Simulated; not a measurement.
# 17O NMR of the central transition in Sr2CaTeO6

Cell: a Materials Project structure (computed, not necessarily an observed phase), atoms as given.

Space group P2_1/c (No. 14); a = 5.8481, b = 5.9369, c = 10.1429 Å, β = 125.00°.

| site | Wyckoff | site symmetry | x | y | z |
| --- | --- | --- | --- | --- | --- |
| Sr | 4e | 1 | 0.7414 | 0.5388 | 0.2506 |
| Ca | 2c | -1 | 0.0000 | 0.0000 | 0.5000 |
| Te | 2b | -1 | 0.5000 | 0.0000 | 0.0000 |
| O9 | 4e | 1 | 0.8081 | 0.5265 | 0.7277 |
| O13 | 4e | 1 | 0.6405 | 0.7668 | 0.4535 |
| O17 | 4e | 1 | 0.7277 | 0.1915 | 0.9608 |

One atom of each set is listed.

Level of theory: DFT, r2SCAN, plane waves and PAW, scalar-relativistic, 500 eV cutoff, Γ-centred 4×4×3 k-points, Fermi–Dirac smearing 0.02 eV.

17O has I = 5/2 and Q = -25.58 mb (Pyykkö 2018); at 14.1 T its Larmor frequency is ν₀ = 81.4 MHz. Only the quadrupole interaction is simulated: positions count from each site's isotropic chemical shift, and J coupling is left out, as are shift anisotropy and dipolar coupling, which fast spinning averages.

(1) Simulate the second-order pattern (fast magic-angle spinning, Gaussian broadening 0.2 kHz) of site O9 (1 Te at 1.96 Å, 1 Ca at 2.31 Å; also 2 Sr at 2.54–2.64 Å).

Results:

(1) The calculation gives C_Q = -6.68 MHz and η = 0.06, so ν_Q = 1.00 MHz and the centre of gravity lies at -40.4 ppm (-3.29 kHz).

```tsv
offset (kHz)	height
-8.592	0
-8.387	0
-8.181	4
-7.976	5
-7.771	5
-7.565	5
-7.360	5
-7.154	6
-6.949	6
-6.744	6
-6.538	6
-6.333	6
-6.128	6
-5.922	6
-5.717	7
-5.511	7
-5.306	29
-5.101	82
-4.895	75
-4.690	54
-4.485	47
-4.279	42
-4.074	40
-3.868	39
-3.663	38
-3.458	38
-3.252	38
-3.047	38
-2.841	39
-2.636	40
-2.431	42
-2.225	45
-2.020	49
-1.815	55
-1.609	68
-1.404	100
-1.198	97
-0.993	26
-0.788	0
-0.582	0
```

At O9 V_zz points along the shorter of its two bonds, to Te (within 1°).

At this cell the principal stresses reach 5 GPa in size with r2SCAN, which can matter for small gradients. The largest force is 0.4 eV/Å, so the atoms aren't at the calculated equilibrium and relaxing them would move these values. Without spin–orbit coupling the gradients at and beside Te can be off by some per cent, at some sites by more.

The run behind this (20 atoms in its input) took 68 s of wall time on one thread of Intel Xeon Platinum 8488C (Sapphire Rapids). Command: `dft run input.yaml --threads 1 --pin off --max-ram 2560MiB --backend cpu --events-out ev --progress --plain --runs-dir out`. The host was shared with other jobs. The program was a development build.
